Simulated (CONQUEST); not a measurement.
The system is Hf.

```xyz
2
Lattice="3.1396 0.0000 0.0000 0.0000 3.1396 0.0000 0.0000 0.0000 4.4400" Properties=species:S:1:pos:R:3 pbc="T T T"
Hf    0.0000    0.0000    0.0000
Hf    1.5698    1.5698    2.2200
```

This isn't the form of Hf at room conditions, which is hcp.

```yaml
Program: CONQUEST 1.3
Task: single point
Functional: PBE
Potentials_or_basis: PseudoDojo NC PBE, DZP, grid cutoff 120 Ha
k_mesh: 9 × 9 × 6
Occupations: fermi-dirac, width 0.05 eV
Spin: no spin polarisation
```

On this cell: pressure 4.2 GPa; largest force zero by symmetry; band gap on the k mesh none (metal or under the smearing width).

The same run follows on a disturbed copy (atoms of the box moved at random, drawn with an rms of 0.05 Å):

```
Hf
1.0
     3.13955    0.00000    0.00000
     0.00000    3.13955    0.00000
     0.00000    0.00000    4.44000
Hf
2
Direct
  0.00192 0.00887 0.99872
  0.50242 0.48731 0.50707
```

**Question.** What does the disturbed cell give?

**Answer.** The energy (extrapolated to zero smearing) moves by +5.7 meV/atom; pressure 4.3 GPa; largest force 0.313 eV/Å; band gap on the k mesh none (metal or under the smearing width).

Forces in eV/Å, atoms in the order of the input:
```
Hf   0.005 -0.220  0.214
Hf  -0.005  0.216 -0.226
```

Caveats: the basis of atomic orbitals isn't converged, which shifts pressures, moduli and gaps; the box holds several primitive cells, so bands are folded and the points are those of the box's own zone (some runs); the run breaks the cell's symmetry a little (some runs).

Of two timed runs behind this (PBE single point), the shorter needed 44 s of wall time and the longer 51 s, on one thread of AMD EPYC 9B45 (Zen 5). Launch command: `Conquest`. The hosts were shared with other jobs.
